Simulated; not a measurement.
Runs of the program on TiSi. Symmetry: Amm2, No. 38, orthorhombic system. Conventional cell: a = 3.799 Å, b = 3.613 Å, c = 4.279 Å, α = 90.00°, β = 90.00°, γ = 90.00°. Ti (site symmetry mm2) has 8 Si at 2.62 to 2.90 Å and 4 Ti at 2.80 Å as nearest neighbours. Around Si (site symmetry mm2) lie 8 Ti at 2.62 to 2.90 Å and 4 Si at 2.80 Å. The cell comes from a database or a generator and needn't be the stable form of this composition.

```tsv
level	gap on the mesh (eV)	pressure (GPa)	relaxed volume (Å³/atom)
PBE+D4	none	0.0	(a)
PBE+D3(BJ)-ATM	none	0.0	14.01
PBE+D3(BJ)	none	0.0	13.88
PBE	none	0.0	14.62
```

Alike in all rows: task relaxation of cell and atoms; potentials or basis built-in PAW; no spin polarisation; cell relaxed; k mesh 7 × 10 × 10; cutoff (eV) 420; smearing fermi-dirac 0.05 eV.

Problem. Estimate the missing entries.

Solution. (a) 14.20.

Caveats: the plane-wave basis is chosen anew once the cell has moved, so the energies of steps on either side of that aren't comparable; pairwise dispersion overbinds metals, which lowers pressure and volume (some runs).

A gap of «none» marks a metal or a gap under the smearing width.

Run times: 4 timed runs behind this (inputs of 2 atoms) needed 17 to 22 s of wall time each, on 2 threads of Arm Neoverse V1. Among them: PBE cell relaxation, 17 s; PBE+D3(BJ) cell relaxation, 21 s; PBE+D4 cell relaxation, 21 s. This isn't a like-for-like benchmark. The hosts were shared, so the times are rough. The program was a development build.
